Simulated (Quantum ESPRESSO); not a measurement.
# TaP (I4_1md) in Quantum ESPRESSO: single point with PBEsol

Aim: the single point of TaP with PBEsol.

Everything below comes from runs of Quantum ESPRESSO 7.5. Logs are shortened: lines on timing, memory, paths and dates and some standing lists are left out, and cuts for length are marked.

## (1) The crystal as given

The structure is tetragonal, space group I4_1md (No. 109). The conventional cell has a = 3.325 Å, b = 3.325 Å, c = 11.401 Å, α = 90.00°, β = 90.00°, γ = 90.00°. Ta (site symmetry 2mm) is surrounded by 6 P at 2.53 to 2.54 Å. P (site symmetry 2mm) has 6 Ta at 2.53 to 2.54 Å as nearest neighbours.

The cell is a database's computed one.

## (2) Single point, PBEsol

scf.in reads:

```
&CONTROL
  calculation = 'scf'
  prefix = 'pwscf'
  outdir = './tmp'
  pseudo_dir = './pseudo'
/
&SYSTEM
  ibrav = 0
  nat = 4
  ntyp = 2
  ecutwfc = 58
  nbnd = 26
  occupations = 'smearing'
  smearing = 'fd'
  degauss = 0.00367493
  force_symmorphic = .true.
/
&ELECTRONS
  conv_thr = 8d-10
  electron_maxstep = 120
  mixing_beta = 0.5
/
ATOMIC_SPECIES
Ta   180.9479 Ta.upf
P     30.9738 P.upf
CELL_PARAMETERS bohr
  -3.1416689263    3.1416689263   10.7727551424
   3.1416689263   -3.1416689263   10.7727551424
   3.1416689263    3.1416689263  -10.7727551424
ATOMIC_POSITIONS bohr
Ta     0.0000000000    0.0000000000   16.1501788304
Ta     3.1416689263    0.0000000000   10.7638012592
P      0.0000000000    0.0000000000    3.5855514660
P      0.0000000000    3.1416689263    8.9719290372
K_POINTS automatic
12 12 12 0 0 0
```

nscf.in reads:

```
&CONTROL
  calculation = 'nscf'
  prefix = 'pwscf'
  outdir = './tmp'
  pseudo_dir = './pseudo'
/
&SYSTEM
  ibrav = 0
  nat = 4
  ntyp = 2
  ecutwfc = 58
  nbnd = 38
  occupations = 'smearing'
  smearing = 'fd'
  degauss = 0.00367493
  force_symmorphic = .true.
/
&ELECTRONS
  conv_thr = 1d-08
  diago_full_acc = .true.
  diago_thr_init = 1d-06
/
ATOMIC_SPECIES
Ta   180.9479 Ta.upf
P     30.9738 P.upf
CELL_PARAMETERS bohr
  -3.1416689263    3.1416689263   10.7727551424
   3.1416689263   -3.1416689263   10.7727551424
   3.1416689263    3.1416689263  -10.7727551424
ATOMIC_POSITIONS bohr
Ta     0.0000000000    0.0000000000   16.1501788304
Ta     3.1416689263    0.0000000000   10.7638012592
P      0.0000000000    0.0000000000    3.5855514660
P      0.0000000000    3.1416689263    8.9719290372
K_POINTS automatic
8 8 8 0 0 0
```

Potentials or basis: PseudoDojo 0.4.1 SR PBEsol standard.

Launch:

```
OMP_NUM_THREADS=1 pw.x -in scf.in > scf.out
OMP_NUM_THREADS=1 pw.x -in nscf.in > nscf.out
```

scf.out:

```text
This program is part of the open-source Quantum ESPRESSO suite
     for quantum simulation of materials; please cite
[... 9 lines left out ...]
     --------------------
     sticks:   dense  smooth     PW     G-vecs:    dense   smooth      PW
     Sum        1773    1773    619                25441    25441    5295

     Using Slab Decomposition

     bravais-lattice index     =            0
     lattice parameter (alat)  =      11.6530  a.u.
     unit-cell volume          =     425.3120 (a.u.)^3
     number of atoms/cell      =            4
     number of atomic types    =            2
     number of electrons       =        36.00
     number of Kohn-Sham states=           26
     kinetic-energy cutoff     =      58.0000  Ry
     charge density cutoff     =     232.0000  Ry
     scf convergence threshold =      8.0E-10
     mixing beta               =       0.5000
     number of iterations used =            8  plain     mixing
     Exchange-correlation= PBESOL
                           (   1   4  10   8   0   0   0)

     celldm(1)=  11.653000  celldm(2)=   0.000000  celldm(3)=   0.000000
     celldm(4)=   0.000000  celldm(5)=   0.000000  celldm(6)=   0.000000

     crystal axes: (cart. coord. in units of alat)
               a(1) = (  -0.269602   0.269602   0.924462 )
               a(2) = (   0.269602  -0.269602   0.924462 )
               a(3) = (   0.269602   0.269602  -0.924462 )

     reciprocal axes: (cart. coord. in units 2 pi/alat)
               b(1) = (  0.000000  1.854588  0.540855 )
               b(2) = (  1.854588  0.000000  0.540855 )
               b(3) = (  1.854588  1.854588  0.000000 )

     PseudoPot. # 1 for Ta read from file:
     Ta.upf
     Pseudo is Norm-conserving + core correction, Zval = 13.0
     Generated using ONCVPSP code by D. R. Hamann
     Using radial grid of 1432 points,  8 beta functions with:
                l(1) =   0
                l(2) =   0
                l(3) =   1
                l(4) =   1
                l(5) =   2
                l(6) =   2
                l(7) =   3
                l(8) =   3

     PseudoPot. # 2 for P  read from file:
     P.upf
     Pseudo is Norm-conserving + core correction, Zval =  5.0
     Generated using ONCVPSP code by D. R. Hamann
     Using radial grid of 1298 points,  6 beta functions with:
                l(1) =   0
                l(2) =   0
                l(3) =   1
                l(4) =   1
                l(5) =   2
                l(6) =   2

     atomic species   valence    mass     pseudopotential
     Ta               13.00   180.94790     Ta( 1.00)
     P                 5.00    30.97380     P ( 1.00)

      4 Sym. Ops. (no inversion) found

   Cartesian axes

     site n.     atom                  positions (alat units)
         1        Ta     tau(   1) = (   0.0000000   0.0000000   1.3859245  )
         2        Ta     tau(   2) = (   0.2696017   0.0000000   0.9236935  )
         3        P      tau(   3) = (   0.0000000   0.0000000   0.3076934  )
         4        P      tau(   4) = (   0.0000000   0.2696017   0.7699244  )

     number of k points=   280  Fermi-Dirac smearing, width (Ry)=  0.0037

     Number of k-points >= 100: set verbosity='high' to print them.

     Dense  grid:    25441 G-vectors     FFT dimensions: (  60,  60,  60)

     Initial potential from superposition of free atoms

     starting charge      35.9981, renormalised to      36.0000
     Starting wfcs are   28 randomized atomic wfcs

     Self-consistent Calculation

     iteration #  1     ecut=    58.00 Ry     beta= 0.50
     Davidson diagonalization with overlap
     ethr =  1.00E-02,  avg # of iterations =  3.6

     Threshold (ethr) on eigenvalues was too large:
     Diagonalizing with lowered threshold

     Davidson diagonalization with overlap
     ethr =  2.98E-04,  avg # of iterations =  3.9

     total energy              =    -288.28419898 Ry
     estimated scf accuracy    <       0.12008347 Ry

     iteration #  2     ecut=    58.00 Ry     beta= 0.50
     Davidson diagonalization with overlap
     ethr =  3.34E-04,  avg # of iterations =  2.0

     total energy              =    -288.31165919 Ry
     estimated scf accuracy    <       0.01984856 Ry

     iteration #  3     ecut=    58.00 Ry     beta= 0.50
     Davidson diagonalization with overlap
     ethr =  5.51E-05,  avg # of iterations =  2.6

     total energy              =    -288.31432423 Ry
     estimated scf accuracy    <       0.00198936 Ry

     iteration #  4     ecut=    58.00 Ry     beta= 0.50
     Davidson diagonalization with overlap
     ethr =  5.53E-06,  avg # of iterations =  4.8

     total energy              =    -288.31438864 Ry
     estimated scf accuracy    <       0.00011278 Ry

     iteration #  5     ecut=    58.00 Ry     beta= 0.50
     Davidson diagonalization with overlap
     ethr =  3.13E-07,  avg # of iterations =  2.8

     total energy              =    -288.31441444 Ry
     estimated scf accuracy    <       0.00000500 Ry

     iteration #  6     ecut=    58.00 Ry     beta= 0.50
     Davidson diagonalization with overlap
     ethr =  1.39E-08,  avg # of iterations =  2.5

     total energy              =    -288.31441463 Ry
     estimated scf accuracy    <       0.00000511 Ry

     iteration #  7     ecut=    58.00 Ry     beta= 0.50
     Davidson diagonalization with overlap
     ethr =  1.39E-08,  avg # of iterations =  1.6

     total energy              =    -288.31441528 Ry
     estimated scf accuracy    <       0.00000007 Ry

     iteration #  8     ecut=    58.00 Ry     beta= 0.50
     Davidson diagonalization with overlap
     ethr =  2.08E-10,  avg # of iterations =  4.1

     total energy              =    -288.31441533 Ry
     estimated scf accuracy    <       0.00000008 Ry

     iteration #  9     ecut=    58.00 Ry     beta= 0.50
     Davidson diagonalization with overlap
     ethr =  2.08E-10,  avg # of iterations =  1.9

     total energy              =    -288.31441532 Ry
     estimated scf accuracy    <       0.00000002 Ry

     iteration # 10     ecut=    58.00 Ry     beta= 0.50
     Davidson diagonalization with overlap
     ethr =  6.11E-11,  avg # of iterations =  2.2

     total energy              =    -288.31441533 Ry
     estimated scf accuracy    <          4.4E-09 Ry

     iteration # 11     ecut=    58.00 Ry     beta= 0.50
     Davidson diagonalization with overlap
     ethr =  1.23E-11,  avg # of iterations =  2.0

     End of self-consistent calculation

     Number of k-points >= 100: set verbosity='high' to print the bands.

     the Fermi energy is    15.7592 ev

!    total energy              =    -288.31441533 Ry
     estimated scf accuracy    <          6.6E-11 Ry
     smearing contrib. (-TS)   =      -0.00026116 Ry
     internal energy E=F+TS    =    -288.31415417 Ry

     The total energy is F=E-TS. E is the sum of the following terms:
     one-electron contribution =     -42.22956736 Ry
     hartree contribution      =      38.11099817 Ry
     xc contribution           =     -67.28844703 Ry
     ewald contribution        =    -216.90713794 Ry

     convergence has been achieved in  11 iterations

=------------------------------------------------------------------------------=
   JOB DONE.
=------------------------------------------------------------------------------=
```

Run time: 19 min. Hardware: 1 thread of Arm Neoverse V2, shared host; peak memory 0.43 GiB.

Results:

```yaml
Band_gap_on_the_k_mesh_mean-field_level: none (metal or under the smearing width)
```

Levels at points of the mesh, in eV from the Fermi level:
| k point | band 14 | band 15 | band 16 | band 17 | band 18 | band 19 | band 20 | band 21 | band 22 | band 23 |
| --- | --- | --- | --- | --- | --- | --- | --- | --- | --- | --- |
| (0.00, 0.00, 0.00) | -2.52 | -2.50 | -1.99 | -1.61 | -1.61 | 1.05 | 2.00 | 2.56 | 3.17 | 3.35 |
| (0.00, 0.00, -0.50) | -5.15 | -3.25 | -3.25 | -1.01 | -1.01 | 3.46 | 3.46 | 3.63 | 3.63 | 4.28 |
| (0.00, -0.50, 0.00) | -3.51 | -2.53 | -2.39 | -1.75 | -0.28 | 0.13 | 1.51 | 2.53 | 3.03 | 3.68 |
| (-0.50, -0.50, -0.50) | -3.05 | -2.98 | -2.98 | -0.88 | -0.88 | 1.49 | 1.49 | 2.78 | 2.78 | 3.65 |
| (0.00, 0.50, -0.50) | -3.51 | -2.53 | -2.39 | -1.75 | -0.28 | 0.13 | 1.51 | 2.53 | 3.03 | 3.68 |

Spin-orbit coupling is left out, which matters for the levels of Ta.
